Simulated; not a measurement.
The calculation used an electronic-structure code, DFT r2SCAN, scalar-relativistic, plane waves, PAW. All cells share a 500 eV cutoff and Γ-centred k meshes spaced at most 0.3 Å⁻¹ (0.19 for metals, 2π included).

Temperature and zero-point effects are left out. The comparison covers the computed candidates alone. For metals, differences of a few meV/atom aren't resolved. Spin–orbit coupling is left out. No run is spin-polarised.

16 distinct structures were compared, and only named types are asked about.

Which is lower for Ta, the beta-tin or the dhcp structure, and by how much?

The dhcp structure, by 524 meV/atom. It takes 18.6 Å³/atom against 19.3.

Which is lower for Ta, the indium (bct) or the simple hexagonal structure, and by how much?

The indium (bct) structure, by 539 meV/atom. It takes 18.4 Å³/atom against 19.5.

Which is lower for Ta, the fcc or the beta-tin structure, and by how much?

The fcc structure, by 542 meV/atom. It takes 18.6 Å³/atom against 19.3.

Timing: 27 of the runs behind this (r2SCAN cell relaxation) took 5.5 s to 13 min of wall time each (median 99 s), on 1 to 4 threads of various AMD EPYC, Arm Neoverse and Intel Xeon processors (where recorded). Some hosts were shared with other jobs. The program was a development build.
